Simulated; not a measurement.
TiAs: the effect of functional

Crystal: TiAs.

```
As Ti
1.0
     3.75237    0.00000    0.00000
    -1.87618    3.24964    0.00000
     0.00000    0.00000    6.14181
As Ti
2 2
Cartesian
  0.0000 2.1664 1.5355
  1.8762 1.0832 4.6064
  0.0000 0.0000 0.0000
  0.0000 0.0000 3.0709
```

The cell is a database's computed one.

The cell isn't the ideal one: volume scaled by 1.06.

Alike in all runs:

```yaml
Program: an electronic-structure code
Task: single point
Potentials_or_basis: all-electron LAPW, scalar-relativistic
Cutoff: 233 eV (chosen from the basis error)
Basis_error_allowed: 0.002 eV/atom
k_mesh: 8 × 8 × 5
Occupations: fermi-dirac, width 0.05 eV
Spin: no spin polarisation
```

| functional | pressure (GPa) |
| --- | --- |
| LDA | ? |
| PBEsol | -9.4 |
| r2SCAN | -6.6 |

**Question.** What does the run with functional LDA give?

**Answer.** Pressure -12.2 GPa.

Run times: 3 timed runs behind this (inputs of 4 atoms) needed 9.8 to 16 s of wall time each, on 2 threads of Arm Neoverse V1 or Arm Neoverse V2. The hosts were shared, and the program was a development build.
